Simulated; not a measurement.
**VO2 (Paramontroseite): field gradients as cell or settings change**

More tests of how the quadrupolar parameters of VO2 (Paramontroseite) respond to changes of cell, atoms or settings. The cell is a structure deposited in the COD. Planned: denser k-mesh and wider smearing, since the run found no gap; ions relaxed at fixed cell; a check of kind with precision; functional r2SCAN at the relaxed positions.

Method: DFT, PBE, plane-wave PAW, default files, scalar-relativistic, frozen cores, as far as a step names no other.

## Step 1: The starting structure

Symmetry: Pnma, No. 62, orthorhombic system. Conventional cell: a = 9.390 Å, b = 2.930 Å, c = 4.890 Å, α = 90.00°, β = 90.00°, γ = 90.00°. Around V (site symmetry m) lie 6 O at 1.88 to 2.13 Å. O (site symmetry m) is surrounded by 3 V at 1.88 to 1.95 Å. Around O (site symmetry m) lie 3 V at 2.02 to 2.13 Å.

Coordinates:

```
V O
1.0
     9.39000    0.00000    0.00000
     0.00000    2.93000    0.00000
     0.00000    0.00000    4.89000
V O
4 8
Direct
  0.14300 0.25000 0.08800
  0.85700 0.75000 0.91200
  0.35700 0.75000 0.58800
  0.64300 0.25000 0.41200
  0.76500 0.25000 0.10600
  0.23500 0.75000 0.89400
  0.73500 0.75000 0.60600
  0.26500 0.25000 0.39400
  0.98700 0.25000 0.77300
  0.01300 0.75000 0.22700
  0.51300 0.75000 0.27300
  0.48700 0.25000 0.72700
```

The earlier run gave: no gap over 0.1 eV on the mesh, largest force 2.606 eV/Å, pressure -13.6 GPa, net moment 4.00 μB.

The printed gradients, by site:

| site | atoms | first shell | V_zz (10²¹ V/m²) | η | C_Q (MHz) | m (μB) | B_c (T) |
| --- | --- | --- | --- | --- | --- | --- | --- |
| V | 1, 2, 3, 4 | 6 O at 1.88–2.13 Å | 0.93 | 0.22 | -1.17 (⁵¹V) | 0.84 | -4.8 |
| O5 | 5, 6, 7, 8 | 3 V at 1.88–1.95 Å | -2.41 | 0.52 | 1.49 (¹⁷O) | -0.07 | -0.9 |
| O9 | 9, 10, 11, 12 | 3 V at 2.02–2.13 Å | -0.90 | 0.40 | 0.554 (¹⁷O) | -0.06 | 0.2 |

C_Q = eQV_zz/h, which is 24.18 MHz for Q = 1 b and V_zz = 10²¹ V/m²; η = (V_xx − V_yy)/V_zz. Q values from Pyykkö, Mol. Phys. 116, 1328 (2018).

B_c = (2μ₀/3) μB (ρ↑ − ρ↓) at the nucleus, 7.77 T per e/Å³, positive along the run's up direction; orbital and dipolar fields are not in it. One atom of each site is listed; partners with reversed moments have reversed fields.

## Step 2: Denser k-mesh and wider smearing, since the run found no gap

input.yaml reads:

```yaml
crystal:
  lattice:
    - [9.39, 0.0, 0.0]
    - [0.0, 2.93, 0.0]
    - [0.0, 0.0, 4.89]
  atoms:
    - { symbol: V, position: [0.143, 0.25, 0.088], spin: 1.0 }
    - { symbol: V, position: [0.857, 0.75, 0.912], spin: 1.0 }
    - { symbol: V, position: [0.357, 0.75, 0.588], spin: 1.0 }
    - { symbol: V, position: [0.643, 0.25, 0.412], spin: 1.0 }
    - { symbol: O, position: [0.765, 0.25, 0.106] }
    - { symbol: O, position: [0.235, 0.75, 0.894] }
    - { symbol: O, position: [0.735, 0.75, 0.606] }
    - { symbol: O, position: [0.265, 0.25, 0.394] }
    - { symbol: O, position: [0.987, 0.25, 0.773] }
    - { symbol: O, position: [0.013, 0.75, 0.227] }
    - { symbol: O, position: [0.513, 0.75, 0.273] }
    - { symbol: O, position: [0.487, 0.25, 0.727] }
magnetization:
  spin_polarized: true
kpoints:
  mp_grid: { grid: [4, 12, 8] }
scf:
  occupations: { method: fermi_dirac, width: 0.05 }
hamiltonian:
  xc: pbe
  pseudopotentials: { kind: paw, frozen_core: stored }
output:
  forces: true
  stress: true
  populations: true
  efg: { quadrupole_moments_barn: { V: -0.052, O: -0.02558 } }
```

Run with:

```sh
dft run input.yaml --threads 4 --pin off --max-ram 8192MiB --backend cpu --events-out ev --progress --plain --runs-dir out
```

Standard output:

```text
Warning: RAYON_NUM_THREADS=4 ignored (pool sized by the plan → 4); use --threads N
Engine: dft, x86_64-unknown-linux-gnu
Pseudopotentials: kind: paw
Pseudopotential: V, paw, valence charge 13, recommended cutoff 420 eV (normal), V.paw
Pseudopotential: O, paw, valence charge 6, recommended cutoff 420 eV (normal), O.paw
Functional definition: PBE
  parameter kappa = 0.804
  parameter beta = 0.06672455060314922
  exchange = pbe_x(kappa = kappa, mu = beta*pi^2/3)
  correlation = pbe_c(beta = beta)
Crystal: 12 atoms, lattice volume = 134.537 Å³
Basis set: ecut = 420 eV, 2607 PW (Γ), exchange–correlation on 128×40×72 points (8 copies of the dense FFT grid, shifted against one another)
Bands: 64, of which v1, the nominal top of the filled ones, is band 50 counted from 1 (49 counted from 0)
Symmetry: 8 space group operations
Space group: Pnma (ITA 62), of the structure as read, at distance tolerance 5.1e-5 Å
Magnetic group: BNS 62.441 (UNI 539), of the structure as read, at distance tolerance 5.1e-5 Å
k-points: 105 of 384
Non-local potential: V, projectors of the file, l = 0: 3, l = 1: 2, l = 2: 3, l = 3: 1
Non-local potential: O, projectors of the file, l = 0: 2, l = 1: 2, l = 2: 1
PAW form: soft (Blöchl's): semilocal exchange-correlation on the pseudo side does not see the compensation charge
PAW one-centre angular grid: V, 590 points (default); XC on 64 Gauss nodes
PAW one-centre angular grid: O, 110 points (default); XC on 64 Gauss nodes
Initial density: superposition of atomic densities (chi_scale 0.1, normalization cell, long waves kept (reshape's long-wave potential 0.04 eV rms))
Starting moments: Σ|m| = 4 μB on 4 of 12 sites
Initial wavefunctions: pseudopotential atomic-orbital guess
Functional: x = pbe(κ = 0.804, μ = 0.2195149727645171), c = pbe(β = 0.06672455060314922)
SCF iter   1: F=—  HF=-16196.336470 eV  |F-HF|=—  |Δ(HF+E_count)|=         —  Δρ=3.33e-2 (↑3.33e-2 ↓2.75e-2)  dr2=4.24e0  dr2_m=2.81e-1  M=4.000 μB ∫|m|=4.738 μB  β_m=0.30  ethr=3.10e-3  ⟨swp⟩=5.8  Hψ=45410  notcnv=0
Mixer restart at iter 1: flushing history
preconditioner: auto → Kerker (q_TF=auto, 2.597 Å⁻¹)  [metal: Δε(μ)=0.000 eV  Ē_g=8.987 eV  σ=0.050 eV  W_gap=0.00  n_scr=44 (ndim 8)  ℏωp=26.4 eV  f_vac=0.007  D(μ)=7.40/eV (n_scr^D=70)]
spin=Collinear: Kerker preconditioning applied to the charge; magnetization (m = ρ↑ − ρ↓) channel mixes plain (no charge-response kernel on spin).
SCF iter   2: F=—  HF=-16196.195010 eV  |F-HF|=—  |Δ(HF+E_count)|=   1.41e-1  Δρ=2.39e-2 (↑2.39e-2 ↓1.97e-2)  dr2=2.46e0  dr2_m=1.55e-1  M=4.000 μB ∫|m|=4.816 μB  β_m=0.63  ethr=3.10e-3  ⟨swp⟩=2.0  Hψ=17654  notcnv=0  defer=396
SCF iter   3: F=—  HF=-16196.032993 eV  |F-HF|=—  |Δ(HF+E_count)|=   1.62e-1  Δρ=1.18e-2 (↑1.18e-2 ↓1.04e-2)  dr2=9.95e-1  dr2_m=9.26e-3  M=4.000 μB ∫|m|=5.061 μB  β_m=0.62  ethr=2.46e-3  ⟨swp⟩=2.0  Hψ=21194  notcnv=0  defer=396
SCF iter   4: F=—  HF=-16195.790993 eV  |F-HF|=—  |Δ(HF+E_count)|=   2.42e-1  Δρ=5.49e-3 (↑5.49e-3 ↓4.23e-3)  dr2=1.40e-1  dr2_m=2.95e-3  M=4.000 μB ∫|m|=5.155 μB  β_m=0.81  ethr=9.95e-4  ⟨swp⟩=2.6  Hψ=23015  notcnv=0  defer=415
SCF iter   5: F=—  HF=-16195.855294 eV  |F-HF|=—  |Δ(HF+E_count)|=         —  Δρ=2.56e-3 (↑2.46e-3 ↓2.56e-3)  dr2=3.35e-2  dr2_m=1.74e-4  M=4.000 μB ∫|m|=5.134 μB  β_m=0.81  ethr=1.40e-4  ⟨swp⟩=2.4  Hψ=25045  notcnv=0  defer=415
SCF iter   6: F=—  HF=-16195.870282 eV  |F-HF|=—  |Δ(HF+E_count)|=   1.50e-2  Δρ=8.98e-4 (↑8.21e-4 ↓8.98e-4)  dr2=5.87e-3  dr2_m=8.83e-5  M=4.000 μB ∫|m|=5.124 μB  β_m=0.91  ethr=3.35e-5  ⟨swp⟩=2.2  Hψ=22377  notcnv=0  defer=421
SCF iter   7: F=—  HF=-16195.874129 eV  |F-HF|=—  |Δ(HF+E_count)|=   3.85e-3  Δρ=3.93e-4 (↑3.82e-4 ↓3.93e-4)  dr2=1.06e-3  dr2_m=1.54e-5  M=4.000 μB ∫|m|=5.116 μB  β_m=0.95  ethr=5.87e-6  ⟨swp⟩=2.0  Hψ=18521  notcnv=0  defer=421
SCF iter   8: F=—  HF=-16195.874634 eV  |F-HF|=—  |Δ(HF+E_count)|=   5.05e-4  Δρ=2.33e-4 (↑2.33e-4 ↓1.55e-4)  dr2=1.77e-4  dr2_m=2.84e-6  M=4.000 μB ∫|m|=5.107 μB  β_m=0.89  ethr=1.06e-6  ⟨swp⟩=2.0  Hψ=20115  notcnv=0  defer=421
SCF iter   9: F=—  HF=-16195.874735 eV  |F-HF|=—  |Δ(HF+E_count)|=   1.01e-4  Δρ=5.69e-5 (↑5.69e-5 ↓5.08e-5)  dr2=2.98e-5  dr2_m=9.48e-8  M=4.000 μB ∫|m|=5.107 μB  β_m=0.95  ethr=1.77e-7  ⟨swp⟩=2.1  Hψ=19468  notcnv=0  defer=421
SCF iter  10: F=—  HF=-16195.874734 eV  |F-HF|=—  |Δ(HF+E_count)|=   1.91e-6  Δρ=2.42e-5 (↑2.42e-5 ↓1.92e-5)  dr2=5.68e-6  dr2_m=5.82e-8  M=4.000 μB ∫|m|=5.107 μB  β_m=0.97  ethr=2.98e-8  ⟨swp⟩=2.1  Hψ=19308  notcnv=0  defer=421
SCF iter  11: F=—  HF=-16195.874733 eV  |F-HF|=—  |Δ(HF+E_count)|=   1.53e-7  Δρ=8.56e-6 (↑8.56e-6 ↓8.44e-6)  dr2=8.67e-7  dr2_m=3.73e-9  M=4.000 μB ∫|m|=5.107 μB  β_m=0.99  ethr=5.68e-9  ⟨swp⟩=2.3  Hψ=17559  notcnv=0  defer=421
SCF iter  12: F=—  HF=-16195.874733 eV  |F-HF|=—  |Δ(HF+E_count)|=   2.30e-8  Δρ=5.91e-6 (↑5.91e-6 ↓2.72e-6)  dr2=8.95e-8  dr2_m=5.66e-9  M=4.000 μB ∫|m|=5.107 μB  β_m=0.99  ethr=8.67e-10  ⟨swp⟩=2.0  Hψ=18242  notcnv=0  defer=421
SCF iter  13: F=-16195.874733 eV  HF=-16195.874733 eV  |F-HF|=3.05e-8  |Δ(HF+E_count)|=   1.69e-8  Δρ=2.80e-6 (↑2.80e-6 ↓2.14e-6)  dr2=3.74e-8  dr2_m=2.43e-10  M=4.000 μB ∫|m|=5.107 μB  ethr=8.95e-11  ⟨swp⟩=5.5  Hψ=47624  notcnv=0
SCF 1 converged in 13 iterations: F = -16195.874733 eV  dr2 = 3.74e-8
SCF converged after 13 iterations
Magnetization: 4.0000 μB (52.0000 up, 48.0000 down)
Absolute magnetization: 5.1074 μB (∫|ρ↑−ρ↓|, with the PAW one-centre terms)
Spin contamination: 0.1037 ħ² per cell (⟨S²⟩ above its minimum at these occupations)
Per-site moments (μB) at R_I (Å): [(0.8440762332229549, 0.7773613591169328), (0.8440762332229546, 0.777361359116933), (0.8440762332229547, 0.7773613591169328), (0.8440762332229551, 0.777361359116933), (-0.06939355240343589, 0.777361359116933), (-0.06939355240343599, 0.7773613591169328), (-0.06939355240343598, 0.777361359116933), (-0.06939355240343578, 0.7773613591169328), (-0.0561097123389748, 0.8350796519452216), (-0.05610971233897474, 0.8350796519452219), (-0.05610971233897477, 0.8350796519452219), (-0.0561097123389749, 0.8350796519452219)]
Free energy (F): -16195.874733 eV
Harris-Foulkes:  -16195.874733 eV  (|F-HF|=3.05e-8)
Internal energy: -16195.816731 eV  (E = F + TS)
E sigma→0 (E₀):  -16195.845732 eV
Entropy (-TS):   -0.058003 eV (-4.834 meV/atom)
Fermi energy:    8.762105 eV
--- Per-component energies (eV) ---
  E_band       = -1077.240026
  E_kinetic    = 2717.107330
  E_local      = -8193.121549  (includes V_loc(G=0)·N_el)
  E_nonlocal   = 184.453915
  E_hartree    = 3335.568639
  E_xc         = -1104.961132
  E_vxc        = -1404.926070  (∫ρ·V_xc dr)
  E_paw        = -5700.057229  (= ΣΔE_a)
  E_vpaw       = -1051.901275  (= ΣTr[D̂ρ^β])
  E_aug_tail   = 0.020404  (compensation charges beyond the density's cutoff)
  E_ewald      = -7434.827107
  E_smearing   = -0.058003  (= −TS)
  E_closure    = 0.000000  (closes the sum)
  Σ components = -16195.874733   (vs F -16195.874733, Δ=0.00e0)
--- Forces (eV/Å), atoms counted from 1 ---
  atom   1  V     -2.52054810     0.00000000     0.64003614
  atom   2  V      2.52054810     0.00000000    -0.64003614
  atom   3  V      2.52054810     0.00000000     0.64003614
  atom   4  V     -2.52054810     0.00000000    -0.64003614
  atom   5  O     -0.15403813     0.00000000     0.25337104
  atom   6  O      0.15403813     0.00000000    -0.25337104
  atom   7  O      0.15403813     0.00000000     0.25337104
  atom   8  O     -0.15403813     0.00000000    -0.25337104
  atom   9  O     -1.33877974     0.00000000     1.74018666
  atom  10  O      1.33877974     0.00000000    -1.74018666
  atom  11  O      1.33877974     0.00000000     1.74018666
  atom  12  O     -1.33877974     0.00000000    -1.74018666
  max |Σ_I F_I| component: 4.44e-16 eV/Å
--- Stress (GPa, compression-positive) ---
      -14.627986       0.000000       0.000000
        0.000000     -17.723555       0.000000
        0.000000       0.000000      -8.374165
  P = ⅓ Tr σ = -13.5752 GPa (-135.752 kbar)
--- PAW observables at the nuclei: V_zz in 10²¹ V/m², potentials from the cell's mean, atoms counted from 1 ---
  atom   1  V  V_zz =    +0.875768   η = 0.2172   by run symmetry: allowed   C_q = -1.1012 MHz
            electrostatic potential = -2688.005215 V   contact ρ = 66007.144788 e/Å³   contact ρ_s (e/Å³): all electrons -0.613504, valence +1.260220
  atom   2  V  V_zz =    +0.875768   η = 0.2172   by run symmetry: allowed   C_q = -1.1012 MHz
            electrostatic potential = -2688.005215 V   contact ρ = 66007.144788 e/Å³   contact ρ_s (e/Å³): all electrons -0.613504, valence +1.260220
  atom   3  V  V_zz =    +0.875768   η = 0.2172   by run symmetry: allowed   C_q = -1.1012 MHz
            electrostatic potential = -2688.005215 V   contact ρ = 66007.144788 e/Å³   contact ρ_s (e/Å³): all electrons -0.613504, valence +1.260220
  atom   4  V  V_zz =    +0.875768   η = 0.2172   by run symmetry: allowed   C_q = -1.1012 MHz
            electrostatic potential = -2688.005215 V   contact ρ = 66007.144788 e/Å³   contact ρ_s (e/Å³): all electrons -0.613504, valence +1.260220
  atom   5  O  V_zz =    -2.428587   η = 0.5153   by run symmetry: allowed   C_q = +1.5021 MHz
            electrostatic potential = -622.301316 V   contact ρ = 2157.834112 e/Å³   contact ρ_s (e/Å³): all electrons -0.117055, valence -0.235920
  atom   6  O  V_zz =    -2.428587   η = 0.5153   by run symmetry: allowed   C_q = +1.5021 MHz
            electrostatic potential = -622.301316 V   contact ρ = 2157.834112 e/Å³   contact ρ_s (e/Å³): all electrons -0.117055, valence -0.235920
  atom   7  O  V_zz =    -2.428587   η = 0.5153   by run symmetry: allowed   C_q = +1.5021 MHz
            electrostatic potential = -622.301316 V   contact ρ = 2157.834112 e/Å³   contact ρ_s (e/Å³): all electrons -0.117055, valence -0.235920
  atom   8  O  V_zz =    -2.428587   η = 0.5153   by run symmetry: allowed   C_q = +1.5021 MHz
            electrostatic potential = -622.301316 V   contact ρ = 2157.834112 e/Å³   contact ρ_s (e/Å³): all electrons -0.117055, valence -0.235920
  atom   9  O  V_zz =    -0.878116   η = 0.4435   by run symmetry: allowed   C_q = +0.5431 MHz
            electrostatic potential = -623.133027 V   contact ρ = 2159.824299 e/Å³   contact ρ_s (e/Å³): all electrons +0.028711, valence -0.061445
  atom  10  O  V_zz =    -0.878116   η = 0.4435   by run symmetry: allowed   C_q = +0.5431 MHz
            electrostatic potential = -623.133027 V   contact ρ = 2159.824299 e/Å³   contact ρ_s (e/Å³): all electrons +0.028711, valence -0.061445
  atom  11  O  V_zz =    -0.878116   η = 0.4435   by run symmetry: allowed   C_q = +0.5431 MHz
            electrostatic potential = -623.133027 V   contact ρ = 2159.824299 e/Å³   contact ρ_s (e/Å³): all electrons +0.028711, valence -0.061445
  atom  12  O  V_zz =    -0.878116   η = 0.4435   by run symmetry: allowed   C_q = +0.5431 MHz
            electrostatic potential = -623.133027 V   contact ρ = 2159.824299 e/Å³   contact ρ_s (e/Å³): all electrons +0.028711, valence -0.061445
--- Band table (eV; the first three rows and the last of 210) ---
  k-point 0 ↑: bands = ["-57.2112", "-57.2059", "-57.2038", "-57.1985", "-31.0414", "-31.0401", "-31.0339", "-30.9996", "-30.9883", "-30.9706", "-30.9587", "-30.9285", "-30.9271", "-30.9159", "-30.9157", "-30.9032", "-10.7111", "-10.3787", "-9.9127", "-9.8268", "-9.1687", "-8.8282", "-8.4414", "-8.4278", "1.8520", "2.1664", "2.4153", "2.5904", "3.1422", "3.5093", "3.7344", "3.7569", "3.7608", "3.7961", "3.8479", "4.2157", "4.9862", "5.4698", "5.5949", "5.6236", "5.8159", "6.1363", "6.5707", "6.6588", "6.8070", "6.8860", "7.0401", "7.5031", "8.2154", "8.4048", "8.4149", "8.7105", "8.7240", "8.7463", "8.7591", "8.9359", "9.1860", "9.4124", "10.0476", "10.2439", "10.8227", "11.4496", "12.0527", "12.1622"]
  k-point 1 ↑: bands = ["-57.2110", "-57.2061", "-57.2036", "-57.1987", "-31.0422", "-31.0419", "-31.0310", "-30.9987", "-30.9890", "-30.9765", "-30.9532", "-30.9280", "-30.9274", "-30.9164", "-30.9152", "-30.9036", "-10.6809", "-10.3582", "-9.9482", "-9.8469", "-9.1354", "-8.8273", "-8.4598", "-8.4512", "1.8765", "2.2205", "2.3946", "2.5595", "3.1592", "3.5541", "3.7263", "3.7515", "3.7992", "3.8093", "3.8503", "4.2846", "4.9881", "5.4910", "5.5944", "5.6296", "5.8002", "6.0305", "6.5340", "6.6742", "6.6881", "6.8680", "7.0398", "7.3645", "8.2584", "8.3992", "8.4220", "8.6606", "8.7256", "8.7502", "8.8502", "8.9116", "9.2670", "9.3963", "10.0060", "10.2223", "10.8652", "11.4969", "12.0482", "12.1630"]
  k-point 2 ↑: bands = ["-57.2105", "-57.2067", "-57.2030", "-57.1992", "-31.0449", "-31.0434", "-31.0253", "-30.9964", "-30.9925", "-30.9841", "-30.9454", "-30.9284", "-30.9266", "-30.9177", "-30.9139", "-30.9050", "-10.5949", "-10.2997", "-10.0404", "-9.9073", "-9.0505", "-8.8244", "-8.5105", "-8.5104", "1.9467", "2.3318", "2.3395", "2.4969", "3.2430", "3.6963", "3.7109", "3.7362", "3.8100", "3.8531", "3.8771", "4.4787", "4.9853", "5.4453", "5.5461", "5.6800", "5.7636", "5.9625", "6.3886", "6.4068", "6.7050", "6.8246", "7.0035", "7.0327", "8.3205", "8.4126", "8.4723", "8.5738", "8.6455", "8.8290", "8.8461", "9.0711", "9.3410", "9.4486", "9.9008", "10.1712", "10.9751", "11.6360", "12.0448", "12.1484"]
  k-point 104 ↓: bands = ["-56.0399", "-56.0399", "-56.0399", "-56.0399", "-30.0667", "-30.0667", "-30.0667", "-30.0667", "-29.8579", "-29.8579", "-29.8579", "-29.8579", "-29.8015", "-29.8015", "-29.8015", "-29.8015", "-9.9115", "-9.9115", "-9.9115", "-9.9115", "-8.6827", "-8.6827", "-8.6827", "-8.6827", "2.5672", "2.5672", "2.5672", "2.5672", "3.2819", "3.2819", "3.2819", "3.2819", "4.0338", "4.0338", "4.0338", "4.0338", "5.4071", "5.4071", "5.4071", "5.4071", "5.5522", "5.5522", "5.5522", "5.5522", "6.6518", "6.6518", "6.6518", "6.6518", "9.7199", "9.7199", "9.7199", "9.7199", "10.4019", "10.4019", "10.4019", "10.4019", "10.6182", "10.6182", "10.6182", "10.6182", "11.9352", "11.9352", "11.9352", "11.9352"]
--- Löwdin populations: 12 sites ---
  site symbol       q [e]    m [muB]
     0      V     11.6300     1.1460
     1      V     11.6300     1.1460
     2      V     11.6300     1.1460
     3      V     11.6300     1.1460
     4      O      6.6377    -0.0887
     5      O      6.6377    -0.0887
     6      O      6.6377    -0.0887
     7      O      6.6377    -0.0887
     8      O      6.6419    -0.0664
     9      O      6.6419    -0.0664
    10      O      6.6419    -0.0664
    11      O      6.6419    -0.0664
  spilling = 0.003614 (of n_electrons = 100.000000)
```

Wall time 16 s (4 threads of AMD EPYC 9R45 (Zen 5), shared host); peak memory 1.5 GiB.

State: no gap over 0.1 eV on the mesh, largest force 2.601 eV/Å, pressure -13.6 GPa, net moment 4.00 μB.

What changed since step 1 (V_zz in 10²¹ V/m²):

```csv
site,atoms,"V_zz, step 1","V_zz, step 2","η, step 1","η, step 2","m, step 1 (μB)","m, step 2 (μB)"
V,"1, 2, 3, …",0.93,0.88,0.22,0.22,0.84,0.84
O5,"5, 6, 7, …",-2.41,-2.43,0.52,0.52,-0.07,-0.07
O9,"9, 10, 11, …",-0.90,-0.88,0.40,0.44,-0.06,-0.06
```

The sizes of the gradients above 0.15 moved by 2.0 % in the median, 6 % at the site that moves most (small gradients counted from 0.15; V, 0.93 to 0.88). With rigid cores the core electrons don't respond to the crystal's field.

(Continued in part 2 of 4.)
